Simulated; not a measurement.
# K2Te: a listed cell, distorted in several ways, part 2 of 2

A set of self-consistent runs on K2Te under moves of single atoms, further strains and shifts, swapped elements, distortions that keep the symmetry, to map its energy surface near the listed cell.

DFT PBE, scalar-relativistic, plane waves, PAW. Earlier steps stand in the parts before.

### Step 9. One atom moved

What differs from the listed cell: atom 1 (K) moved by 0.22 Å.

The input, input.yaml:

```yaml
crystal:
  lattice:
    - [0.0, 4.076, 4.076]
    - [4.076, 0.0, 4.076]
    - [4.076, 4.076, 0.0]
  atoms:
    - { symbol: K, position: [0.2390235525, 0.2674190383, 0.2107065751] }
    - { symbol: K, position: [0.75, 0.75, 0.75] }
    - { symbol: Te, position: [0.0, 0.0, 0.0] }
basis:
  ecutwfc: 420
kpoints:
  mp_grid: { grid: [6, 6, 6] }
hamiltonian:
  xc: pbe
scf:
  occupations: { method: gaussian, width: 0.02 }
output:
  forces: true
  stress: true
  eigenvalues: true
```

Started as:

```
$ dft run input.yaml --threads 1 --pin off --max-ram 1331MiB --backend cpu --events-out ev --progress --plain --runs-dir out
```

The log of the run, shortened:

```text
Warning: RAYON_NUM_THREADS=1 ignored (pool sized by the plan → 1); use --threads N
[...]
Pseudopotentials: kind: paw
Pseudopotential: K, paw, valence charge 9, recommended cutoff 420 eV (normal), K.paw
Pseudopotential: Te, paw, valence charge 16, recommended cutoff 420 eV (normal), Te.paw
Functional definition: PBE
[...]
Crystal: 3 atoms, lattice volume = 135.436 Å³
Basis set: ecut = 420 eV, 2685 PW (Γ), exchange–correlation on 80×80×80 points (8 copies of the dense FFT grid, shifted against one another)
Bands: 21, of which v1, the nominal top of the filled ones, is band 17 counted from 1 (16 counted from 0)
Symmetry: 1 space group operations
Space group: P1 (ITA 1), of the structure as read, at distance tolerance 5.1e-5 Å
k-points: 112 of 216 (time reversal used)
[...]
SCF iter   1: F=—  HF=-10058.596795 eV  |F-HF|=—  |Δ(HF+E_count)|=         —  Δρ=3.27e-4  dr2=1.93e-4  ethr=1.77e-3  ⟨swp⟩=7.5  Hψ=12939  notcnv=0
[...]
SCF iter   6: F=-10058.595673 eV  HF=-10058.595673 eV  |F-HF|=2.80e-8  |Δ(HF+E_count)|=   3.23e-7  Δρ=5.21e-6  dr2=3.98e-8  ethr=2.94e-10  ⟨swp⟩=4.9  Hψ=12297  notcnv=0
[...]
SCF converged after 6 iterations
Free energy (F): -10058.595673 eV
[...]
E sigma→0 (E₀):  -10058.595673 eV
Fermi energy:    3.701003 eV
[...]
--- Forces (eV/Å), atoms counted from 1 ---
  atom   1  K      0.11431126     0.27865568     0.01109610
  atom   2  K     -0.03385817    -0.08128120     0.00859506
  atom   3  Te    -0.08047656    -0.19738947    -0.01956024
[...]
--- Stress (GPa, compression-positive) ---
        0.509679       0.001263       0.370510
        0.001263       0.494591       0.154347
        0.370510       0.154347       0.514346
  P = ⅓ Tr σ = 0.5062 GPa (5.062 kbar)
--- Band table (eV; the first three rows and the last of 112) ---
  k-point 0: bands = ["-31.5968", "-31.5966", "-31.5966", "-31.5925", "-31.5922", "-26.9575", "-26.9291", "-10.5174", "-10.5106", "-10.4981", "-10.4053", "-10.3954", "-10.3938", "-5.9450", "2.4927", "2.5208", "2.5739", "4.7868", "7.5746", "7.5992", "8.9557"]
[...]
```

It took 15 s on 1 thread of an x86-64 CPU, shared host; peak memory 0.58 GiB.

Sizes of the forces (eV/Å): K1 0.30, K2 0.09, Te3 0.21.

### Step 10. One atom moved

The change: atom 3 (Te) moved by 0.38 Å.

input.yaml: that of step 9 with these lines changed.

```diff
@@ -6,5 +6,5 @@
   atoms:
-    - { symbol: K, position: [0.2390235525, 0.2674190383, 0.2107065751] }
+    - { symbol: K, position: [0.25, 0.25, 0.25] }
     - { symbol: K, position: [0.75, 0.75, 0.75] }
-    - { symbol: Te, position: [0.0, 0.0, 0.0] }
+    - { symbol: Te, position: [0.0132973503, -0.0724460255, 0.0041781158] }
 basis:
```

Started as:

```
$ dft run input.yaml --threads 1 --pin off --max-ram 1331MiB --backend cpu --events-out ev --progress --plain --runs-dir out
```

The log of the run, shortened:

```text
Warning: RAYON_NUM_THREADS=1 ignored (pool sized by the plan → 1); use --threads N
[...]
Pseudopotentials: kind: paw
Pseudopotential: K, paw, valence charge 9, recommended cutoff 420 eV (normal), K.paw
Pseudopotential: Te, paw, valence charge 16, recommended cutoff 420 eV (normal), Te.paw
Functional definition: PBE
[...]
Crystal: 3 atoms, lattice volume = 135.436 Å³
Basis set: ecut = 420 eV, 2685 PW (Γ), exchange–correlation on 80×80×80 points (8 copies of the dense FFT grid, shifted against one another)
Bands: 21, of which v1, the nominal top of the filled ones, is band 17 counted from 1 (16 counted from 0)
Symmetry: 1 space group operations
Space group: P1 (ITA 1), of the structure as read, at distance tolerance 5.1e-5 Å
k-points: 112 of 216 (time reversal used)
[...]
SCF iter   1: F=—  HF=-10058.483207 eV  |F-HF|=—  |Δ(HF+E_count)|=         —  Δρ=3.30e-4  dr2=1.79e-4  ethr=1.77e-3  ⟨swp⟩=7.3  Hψ=12938  notcnv=0
[...]
SCF iter   6: F=-10058.482014 eV  HF=-10058.482014 eV  |F-HF|=4.66e-8  |Δ(HF+E_count)|=   1.25e-7  Δρ=6.08e-6  dr2=5.39e-8  ethr=2.94e-10  ⟨swp⟩=4.8  Hψ=12173  notcnv=0
[...]
SCF converged after 6 iterations
Free energy (F): -10058.482014 eV
[...]
E sigma→0 (E₀):  -10058.482014 eV
Fermi energy:    3.691105 eV
[...]
--- Forces (eV/Å), atoms counted from 1 ---
  atom   1  K     -0.35293174     0.27213838    -0.32860575
  atom   2  K     -0.25488391    -0.09293245    -0.21675286
  atom   3  Te     0.60768092    -0.17917572     0.54523275
[...]
--- Stress (GPa, compression-positive) ---
        0.803742      -0.175365       0.523539
       -0.175365       1.154141      -0.158491
        0.523539      -0.158491       0.887331
  P = ⅓ Tr σ = 0.9484 GPa (9.484 kbar)
--- Band table (eV; the first three rows and the last of 112) ---
  k-point 0: bands = ["-31.5880", "-31.5867", "-31.5854", "-31.5827", "-31.5813", "-26.9382", "-26.9113", "-10.5041", "-10.4960", "-10.4883", "-10.3945", "-10.3822", "-10.3800", "-5.9459", "2.5065", "2.5425", "2.5704", "4.7716", "7.5648", "7.6222", "8.8009"]
[...]
```

It took 13 s on 1 thread of an x86-64 CPU, shared host; peak memory 0.58 GiB.

### Step 11. All points side by side

The summary covers parts 1 to 2.

```
step                                        case  energy (meV/atom)  pressure (GPa)  largest force (eV/Å)  gap on the mesh (eV)
   2             a change within the space group               +0.0             1.3                  0.00                  2.33
   3        a distortion that keeps the symmetry               +9.8            -1.2                  0.00                  1.88
   6  one element swapped, cell strained: K → Na                n/a            -1.5                  0.00                  1.79
   9                              one atom moved               -0.5             0.5                  0.30                  2.17
  10                              one atom moved              +37.4             0.9                  0.84                  2.16
```

Energies are counted from step 2, with the smearing taken to zero. Other atoms or functionals have another zero of energy (n/a). 

Among the distorted cells of the listed formula and level the largest force, 0.84 eV/Å, acts on Te3 in step 10. Among the distorted cells of the listed formula and level the gap runs from 1.88 eV to 2.33 eV. These runs have no spin-orbit coupling; with Te it would split and shift bands.

The gaps are Kohn-Sham values of a semilocal functional, not quasiparticle or optical gaps. Such gaps usually fall short of the measured ones; spin-orbit coupling, left out here, narrows gaps with Te, so the two errors partly cancel.
